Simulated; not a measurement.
The system is MgNi3C.

```xyz
5
Lattice="3.8089 0.0000 0.0000 0.0000 3.8089 0.0000 0.0000 0.0000 3.8089" Properties=species:S:1:pos:R:3 pbc="T T T"
Ni    1.9044    1.9044    0.0000
Ni    1.9044    0.0000    1.9044
Ni    0.0000    1.9044    1.9044
Mg    0.0000    0.0000    0.0000
C     1.9044    1.9044    1.9044
```

| Property | Result |
| --- | --- |
| Program | unnamed code |
| Task | relaxation of cell and atoms |
| Functional | PBEsol |
| Potentials or basis | built-in PAW |
| Cutoff | 420 eV (not typed: the program's choice for these potentials) |
| k mesh | 7 × 7 × 7 |
| Occupations | fermi-dirac, width 0.05 eV |
| Spin | collinear spin, ferromagnetic start |
| Starting moments | [1.0, 1.0, 1.0, 0.0, 0.0] μB |

At the start: volume 11.05 Å³/atom.

Problem. How do energy, volume and symmetry change on relaxing?

Solution. It ends after 5 steps and the volume is 10.74 Å³/atom (-2.9 %); space group Pm-3m (No. 221, to 0.05 Å); moment 0.00 μB per cell.

The path:
```csv
step,energy change (eV),largest force (eV/Å),volume (Å³)
1,0.0000,0.0000,55.26
2,-0.0213,0.0000,54.43
3,-0.0282,0.0000,53.64
4,-0.0282,0.0000,53.68
5,-0.0269,0.0000,53.68
```

Final structure:
```
CELL_PARAMETERS angstrom
3.77219 0.00000 0.00000
0.00000 3.77219 0.00000
0.00000 0.00000 3.77219
ATOMIC_POSITIONS crystal
Ni 0.50000 0.50000 0.00000
Ni 0.50000 0.00000 0.50000
Ni 0.00000 0.50000 0.50000
Mg 0.00000 0.00000 0.00000
C 0.50000 0.50000 0.50000
```

Caveat: the plane-wave basis is chosen anew once the cell has moved, so the energies of steps on either side of that aren't comparable; the PAW data sets come from PBE, with cores solved anew for the run's functional, which leaves a small shift of forces and pressure; the starting moments weren't kept.

Time and hardware: the PBEsol cell relaxation behind this (5 atoms in its input) took 22 s on 2 threads of Arm Neoverse V2, with a peak memory of 0.39 GiB. Command: `dft run input.yaml --threads 2 --pin off --max-ram 5632MiB --backend cpu --events-out ev --progress --plain --runs-dir out`. The host was shared, and the program was a development build.
